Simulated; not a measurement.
# Nb2N: properties at the relaxed cell, part 2 of 3

Aim: for Nb2N, see how the gap depends on the functional.

DFT PBE, scalar-relativistic, plane waves, PAW. The steps go on from the part before. Steps at another level of theory say so in their titles or inputs.

### 3 The same geometry with PBE0

Contents of input.yaml:

```yaml
crystal:
  lattice:
    - [3.1411976733, 0.0, 0.0]
    - [-1.5705988366, 2.7203569834, 0.0]
    - [0.0, 0.0, 4.8459821901]
  atoms:
    - { symbol: Nb, position: [0.6666666667, 0.3333333333, 0.2533830548] }
    - { symbol: Nb, position: [0.3333333333, 0.6666666667, 0.7466169452] }
    - { symbol: "N", position: [0.0, 0.0, 0.5] }
basis:
  ecutwfc: 420
kpoints:
  mp_grid: { grid: [9, 9, 6] }
  band_path:
    path:
      - [[0.0, 0.0, 0.0], [0.5, 0.0, 0.0], [0.33333333, 0.33333333, 0.0], [0.0, 0.0, 0.0], [0.0, 0.0, 0.5], [0.5, 0.0, 0.5], [0.33333333, 0.33333333, 0.5], [0.0, 0.0, 0.5]]
      - [[0.5, 0.0, 0.5], [0.5, 0.0, 0.0]]
      - [[0.33333333, 0.33333333, 0.5], [0.33333333, 0.33333333, 0.0]]
    npoints: 4
hamiltonian:
  xc: pbe0
scf:
  occupations: { method: gaussian, width: 0.1 }
output:
  forces: true
  stress: true
  eigenvalues: true
  populations: true
  dos: { projected: true, de: 0.02 }
  bader: false
  write_density: true
  write_potential: true
  elf: true
  volumetric_format: npy
```

The run is started by

```console
$ dft run input.yaml --threads 2 --pin off --max-ram 5120MiB --backend cpu --events-out ev --progress --plain --runs-dir out
```

The program printed:

```text
Warning: output.stress: scf.convergence.dr2_threshold = 1e-7 eV (the SCF's general default) is looser than the 3e-10 eV advised for a printed stress (1e-10 eV for each atom of the cell: 3). What an SCF threshold leaves in a stress goes as its square root, and in the free energy as the threshold itself, and one threshold admits the most on a small cell: of the crystals measured, under no hybrid functional and no lock of the moments, on runs that ended without the residual-converged pass, on stresses that held no estimate of that error, the worst erred by over 100 MPa in a component at 1e-7 eV an atom and by under 5 at 1e-10. Set scf.convergence.dr2_threshold to 3e-10 eV or tighter. The threshold is an SCF's pass mark: one that does not reach it within its budget of iterations ends unconverged, or closes short of it on a stop that the run arms, and scf.convergence.dr2_threshold's page says what that costs each kind of run
Warning: output.stress: scf.exx.energy_threshold = 1e-6 eV is looser than the 3e-8 eV advised for a stress under a hybrid functional (1e-8 eV for each atom of the cell: 3). Every SCF of the exchange loop can meet its threshold on dr2 while the loop round them stops early: no threshold on dr2 bounds what that leaves in the stress. Set scf.exx.energy_threshold to 3e-8 eV or tighter. The threshold is the loop's pass mark: a loop that does not reach it within its budget of cycles ends unconverged, and scf.exx.energy_threshold's page has the law
Warning: RAYON_NUM_THREADS=2 ignored (pool sized by the plan → 2); use --threads N
Engine: dft, aarch64-unknown-linux-gnu
Pseudopotentials: kind: paw
Pseudopotential: Nb, paw, valence charge 13, recommended cutoff 420 eV (normal), Nb.paw
Pseudopotential: N, paw, valence charge 5, recommended cutoff 420 eV (normal), N.paw
Functional definition: PBE0
  parameter a = 0.25
  parameter kappa = 0.804
  parameter beta = 0.06672455060314922
  exchange = (1 - a)*pbe_x(kappa = kappa, mu = beta*pi^2/3) + a*exact_x
  correlation = pbe_c(beta = beta)
Crystal: 3 atoms, lattice volume = 41.410 Å³
Basis set: ecut = 420 eV, 797 PW (Γ), exchange–correlation on 48×48×72 points (8 copies of the dense FFT grid, shifted against one another)
Bands: 20, of which v1, the nominal top of the filled ones, is band 16 counted from 1 (15 counted from 0)
Symmetry: 12 space group operations
Space group: P-3m1 (ITA 164), of the structure as read, at distance tolerance 3.5e-5 Å
k-points: 62 of 486
Non-local potential: Nb, projectors of the file, l = 0: 3, l = 1: 2, l = 2: 2, l = 3: 1
Non-local potential: N, projectors of the file, l = 0: 2, l = 1: 2, l = 2: 1
PAW form: soft (Blöchl's): semilocal exchange-correlation on the pseudo side does not see the compensation charge
PAW frozen core: Nb, regenerated for the run's functional, and the local potential with it (the file was generated under x = pbe(κ = 0.804, μ = 0.2195149727645171), c = pbe(β = 0.06672455060314922))
PAW frozen core: N, regenerated for the run's functional, and the local potential with it (the file was generated under x = pbe(κ = 0.804, μ = 0.2195149727645171), c = pbe(β = 0.06672455060314922))
PAW one-centre angular grid: Nb, 590 points (default); XC on 64 Gauss nodes
PAW one-centre angular grid: N, 110 points (default); XC on 64 Gauss nodes
Initial density: superposition of atomic densities (neutral atoms: chi_scale 0, normalization atom), corrected by the library's trained network
Initial wavefunctions: pseudopotential atomic-orbital guess
Functional: x = pbe(κ = 0.804, μ = 0.2195149727645171), c = pbe(β = 0.06672455060314922), warm-up for x = 0.75 pbe(κ = 0.804, μ = 0.2195149727645171) + 0.25 exact, c = pbe(β = 0.06672455060314922)
SCF iter   1: F=—  HF=-9491.023943 eV  |F-HF|=—  |Δ(HF+E_count)|=         —  Δρ=5.04e-3  dr2=5.97e-3  ethr=1.77e-3  ⟨swp⟩=5.0  Hψ=4903  notcnv=0
preconditioner: auto → Kerker (q_TF=auto, 2.600 Å⁻¹)  [metal: Δε(μ)=0.064 eV  Ē_g=7.471 eV  σ=0.100 eV  W_gap=0.34  n_scr=10 (ndim 8)  ℏωp=22.3 eV  f_vac=0.000  D(μ)=0.94/eV (n_scr^D=2)]
SCF iter   2: F=—  HF=-9491.024345 eV  |F-HF|=—  |Δ(HF+E_count)|=   4.02e-4  Δρ=2.92e-3  dr2=2.36e-3  ethr=1.93e-5  ⟨swp⟩=3.0  Hψ=2633  notcnv=0
iter 3 solved again at ethr=2.52e-7 eV; its pass at ethr=7.61e-6 eV (dr2=7.83e-5 eV) is discarded
SCF iter   3: F=—  HF=-9491.024351 eV  |F-HF|=—  |Δ(HF+E_count)|=   6.10e-6  Δρ=4.53e-4  dr2=7.89e-5  ethr=2.52e-7  ⟨swp⟩=3.8  Hψ=5013  notcnv=0
SCF iter   4: F=—  HF=-9491.024343 eV  |F-HF|=—  |Δ(HF+E_count)|=   8.58e-6  Δρ=1.08e-4  dr2=6.39e-6  ethr=2.52e-7  ⟨swp⟩=3.0  Hψ=2341  notcnv=0
SCF iter   5: F=—  HF=-9491.024342 eV  |F-HF|=—  |Δ(HF+E_count)|=   5.93e-7  Δρ=3.17e-5  dr2=4.80e-7  ethr=2.06e-8  ⟨swp⟩=3.2  Hψ=2559  notcnv=0
SCF iter   6: F=—  HF=-9491.024342 eV  |F-HF|=—  |Δ(HF+E_count)|=   5.13e-8  Δρ=8.42e-6  dr2=2.62e-8  ethr=1.55e-9  ⟨swp⟩=3.1  Hψ=2647  notcnv=0
SCF iter   7: F=—  HF=-9491.024342 eV  |F-HF|=—  |Δ(HF+E_count)|=   2.13e-9  Δρ=2.09e-6  dr2=1.57e-9  ethr=8.44e-11  ⟨swp⟩=3.5  Hψ=2716  notcnv=0
SCF iter   8: F=-9491.024342 eV  HF=-9491.024342 eV  |F-HF|=2.18e-11  |Δ(HF+E_count)|=  2.73e-11  Δρ=4.51e-7  dr2=6.13e-11  ethr=5.08e-12  ⟨swp⟩=3.1  Hψ=2632  notcnv=0
SCF 1 converged in 8 iterations: F = -9491.024342 eV  dr2 = 6.13e-11
Initial density: handed on by an earlier stage of this run
Initial wavefunctions: those handed on with the density
Functional: x = 0.75 pbe(κ = 0.804, μ = 0.2195149727645171) + 0.25 exact, c = pbe(β = 0.06672455060314922)
Frozen-core exchange: fock
iter 1 solved again at ethr=1.65e-4 eV; its pass at ethr=1.00e-1 eV (dr2=5.10e-2 eV) is discarded
[... 1 line left out ...]
preconditioner: auto → none  [insulator: Δε(μ)=0.220 eV  Ē_g=9.642 eV  σ=0.100 eV  W_gap=0.79  n_scr=10 (ndim 8)  ℏωp=22.3 eV  f_vac=0.000  D(μ)=0.29/eV (n_scr^D=0)]
[... 5 lines left out ...]
SCF 2 converged in 6 iterations: F = -9494.359962 eV  dr2 = 7.12e-8
  Residual-converged pass: ⟨swp⟩=4.0  Hψ=3356  notcnv=0  max |occ|·‖R‖ = 6.7e-6 eV (tolerance 6.7e-6 eV)  dr2=9.23e-8  dr2_onsite=8.07e-9  max |Δocc| = 9.6e-10
hybrid outer 1: dexx = +1.621e-2 eV, tail = 5.94e-3 eV
Frozen-core exchange: fock
[... 1 line left out ...]
preconditioner: auto → none  [insulator: Δε(μ)=0.322 eV  Ē_g=9.565 eV  σ=0.100 eV  W_gap=0.77  n_scr=10 (ndim 8)  ℏωp=22.3 eV  f_vac=0.000  D(μ)=0.24/eV (n_scr^D=0)]
[... 4 lines left out ...]
SCF 3 stopped early in 5 iterations: F = -9494.380557 eV  dr2 = 1.18e-5
  Residual-converged pass: ⟨swp⟩=3.1  Hψ=3137  notcnv=0  max |occ|·‖R‖ = 6.6e-6 eV (tolerance 6.7e-6 eV)  dr2=1.18e-5  dr2_onsite=3.60e-8  max |Δocc| = 1.1e-10
hybrid outer 2: dexx = +1.345e-3 eV, tail = 5.11e-4 eV, Δε = 1.03e-1 eV (about 6.22e-3 eV left of the loop's levels), ΔF = 1.13e-2 eV/Å (tail 7.01e-2)
Frozen-core exchange: fock
[... 1 line left out ...]
preconditioner: auto → none  [insulator: Δε(μ)=0.321 eV  Ē_g=9.550 eV  σ=0.100 eV  W_gap=0.76  n_scr=10 (ndim 8)  ℏωp=22.3 eV  f_vac=0.000  D(μ)=0.23/eV (n_scr^D=0)]
[... 3 lines left out ...]
SCF iter   5: F=—  HF=-9494.380662 eV  |F-HF|=—  |Δ(HF+E_count)|=   3.26e-6  Δρ=1.95e-5  dr2=1.34e-7  ethr=5.53e-11  ⟨swp⟩=4.9  Hψ=4278  notcnv=0
SCF iter   6: F=—  HF=-9494.380662 eV  |F-HF|=—  |Δ(HF+E_count)|=   3.39e-8  Δρ=1.09e-6  dr2=4.08e-8  ethr=5.53e-11  ⟨swp⟩=4.0  Hψ=3255  notcnv=0
Mixer restart at iter 6: flushing history
SCF iter   7: F=—  HF=-9494.380662 eV  |F-HF|=—  |Δ(HF+E_count)|=   3.62e-7  Δρ=6.49e-6  dr2=1.57e-8  ethr=1.00e-12  ⟨swp⟩=5.3  Hψ=4377  notcnv=0
SCF iter   8: F=—  HF=-9494.380662 eV  |F-HF|=—  |Δ(HF+E_count)|=   6.88e-8  Δρ=3.38e-6  dr2=5.03e-9  ethr=1.00e-12  ⟨swp⟩=5.0  Hψ=3935  notcnv=0
SCF iter   9: F=—  HF=-9494.380662 eV  |F-HF|=—  |Δ(HF+E_count)|=   1.36e-8  Δρ=3.73e-6  dr2=8.86e-9  ethr=1.00e-12  ⟨swp⟩=5.0  Hψ=3805  notcnv=0
SCF iter  10: F=—  HF=-9494.380662 eV  |F-HF|=—  |Δ(HF+E_count)|=   1.15e-9  Δρ=4.74e-7  dr2=2.80e-10  ethr=1.00e-12  ⟨swp⟩=4.9  Hψ=3663  notcnv=0
SCF iter  11: F=-9494.380662 eV  HF=-9494.380662 eV  |F-HF|=2.00e-11  |Δ(HF+E_count)|=  8.13e-10  Δρ=1.54e-7  dr2=4.26e-11  ethr=1.00e-12  ⟨swp⟩=3.5  Hψ=2671  notcnv=0
SCF 4 converged in 11 iterations: F = -9494.380662 eV  dr2 = 4.26e-11
  Residual-converged pass: ⟨swp⟩=3.0  Hψ=2813  notcnv=0  max |occ|·‖R‖ = 2.5e-7 eV (tolerance 2.7e-7 eV)  dr2=4.25e-11  dr2_onsite=2.38e-13  max |Δocc| = 2.0e-14
hybrid outer 3: dexx = +2.080e-5 eV, tail = 4.05e-6 eV, Δε = 6.79e-3 eV (about 1.31e-4 eV left of the loop's levels), ΔF = 4.84e-3 eV/Å (tail 1.96e-3)
Frozen-core exchange: fock
SCF iter   1: F=—  HF=-9494.380663 eV  |F-HF|=—  |Δ(HF+E_count)|=         —  Δρ=1.14e-6  dr2=3.53e-10  ethr=2.61e-10  ⟨swp⟩=6.3  Hψ=3293  notcnv=0
preconditioner: auto → none  [insulator: Δε(μ)=0.319 eV  Ē_g=9.549 eV  σ=0.100 eV  W_gap=0.76  n_scr=10 (ndim 8)  ℏωp=22.3 eV  f_vac=0.000  D(μ)=0.23/eV (n_scr^D=0)]
SCF iter   2: F=-9494.380663 eV  HF=-9494.380663 eV  |F-HF|=4.73e-11  |Δ(HF+E_count)|=  9.35e-10  Δρ=6.53e-7  dr2=8.98e-11  ethr=1.00e-12  ⟨swp⟩=4.0  Hψ=3178  notcnv=0
SCF 5 converged in 2 iterations: F = -9494.380663 eV  dr2 = 8.98e-11
  Residual-converged pass: ⟨swp⟩=3.0  Hψ=2579  notcnv=0  max |occ|·‖R‖ = 2.7e-7 eV (tolerance 2.7e-7 eV)  dr2=9.05e-11  dr2_onsite=4.71e-12  max |Δocc| = 2.9e-14
hybrid outer 4: dexx = +1.558e-9 eV, tail = 1.96e-10 eV, Δε = 3.70e-5 eV (about 5.26e-6 eV left of the loop's levels), ΔF = 1.09e-4 eV/Å (tail 1.98e-4)
hybrid SCF converged: 4 outer / 24 inner (+8 warm-up), last move |dexx| = 1.56e-9 eV, tail = 1.96e-10 eV
Stability not checked: this state was not tested for a lower state beside it, because the functional holds exact exchange (a hybrid, or Hartree-Fock), whose exchange loop this test does not read (fock_operator; see scf.lower_state_search)
Free energy (F): -9494.380663 eV
Frozen-core exchange: fock
Harris-Foulkes:  -9494.380663 eV  (|F-HF|=4.73e-11)
Internal energy: -9494.379501 eV  (E = F + TS)
E sigma→0 (E₀):  -9494.380082 eV
Entropy (-TS):   -0.001162 eV (-0.387 meV/atom)
Fermi energy:    18.245197 eV
--- Per-component energies (eV) ---
  E_band       = -193.017688
  E_kinetic    = 917.303132
  E_local      = -1575.569819  (includes V_loc(G=0)·N_el)
  E_nonlocal   = 277.193647
  E_hartree    = 494.586107
  E_xc         = -318.411841
  E_vxc        = -388.687116  (∫ρ·V_xc dr)
  E_exx        = -98.414428  (= α·E_x^exact, valence–valence)
  E_paw        = -6269.645632  (= ΣΔE_a)
  E_vpaw       = -215.601221  (= ΣTr[D̂ρ^β])
  E_aug_tail   = 0.000110  (compensation charges beyond the density's cutoff)
  E_ewald      = -2920.583922
  E_core_change = -0.836857  (= ΣΔE_core)
  E_smearing   = -0.001162  (= −TS)
  E_closure    = 0.000000  (closes the sum)
  Σ components = -9494.380663   (vs F -9494.380663, Δ=0.00e0)
--- Forces (eV/Å), atoms counted from 1 ---
  atom   1  Nb     0.00000000    -0.00000000     0.37930126
  atom   2  Nb     0.00000000     0.00000000    -0.37930126
  atom   3  N      0.00000000     0.00000000     0.00000000
  max |Σ_I F_I| component: 1.11e-16 eV/Å
--- Stress (GPa, compression-positive) ---
       -7.421136      -0.000000       0.000000
       -0.000000      -7.421136      -0.000000
        0.000000      -0.000000      -5.813847
  P = ⅓ Tr σ = -6.8854 GPa (-68.854 kbar)
--- Band table (eV; the first three rows and the last of 62) ---
  k-point 0: bands = ["-41.8302", "-41.6319", "-17.1234", "-16.1493", "-16.1493", "-15.9966", "-15.9966", "-15.8215", "-0.7841", "9.1853", "10.9827", "10.9827", "13.6346", "17.4370", "17.6024", "17.6024", "18.7828", "18.7828", "19.1341", "20.0227"]
  k-point 1: bands = ["-41.8176", "-41.6449", "-17.0475", "-16.1392", "-16.1392", "-16.0069", "-16.0069", "-15.9116", "-0.7395", "9.1091", "10.9385", "10.9385", "13.9056", "16.9209", "17.2440", "17.2440", "19.1353", "19.1353", "19.7204", "20.4849"]
  k-point 2: bands = ["-41.7837", "-41.6795", "-16.8422", "-16.1450", "-16.1118", "-16.1118", "-16.0343", "-16.0343", "-0.6494", "8.9643", "10.8550", "10.8550", "14.5902", "16.1674", "16.7584", "16.7584", "20.0231", "20.0231", "20.4810", "21.1795"]
  k-point 61: bands = ["-41.6337", "-41.6337", "-16.8359", "-16.8359", "-16.7465", "-16.5449", "-16.0202", "-16.0202", "-0.2550", "9.9445", "9.9445", "11.0425", "15.6544", "15.9657", "15.9657", "18.8713", "19.0818", "19.0818", "22.9052", "22.9052"]
--- Löwdin populations: 3 sites ---
  site symbol       q [e]
     0     Nb     12.6002
     1     Nb     12.6002
     2      N      5.6049
  spilling = 0.006282 (of n_electrons = 31.000000)
Error: the pass "band path" is not served: it follows an SCF under a hybrid functional, so it would have to apply that functional's exchange operator directly, as a sum over orbital pairs, which on k-points of its own, be they those of the SCF's mesh, such a pass takes under an unscreened kernel only where the SCF fills whole bands under a gap, and this one does not: choose a screened hybrid (hamiltonian.xc: hse06, with scf.exx.singularity left out), or do without the pass (a density of states without output.dos.nscf_kmesh is summed over the SCF's own levels)
```

Wall time 2.3 min (2 threads of Arm Neoverse N1, shared host); peak memory 2.9 GiB.

The program stopped on an error.

(Part 2 of 3 ends here.)
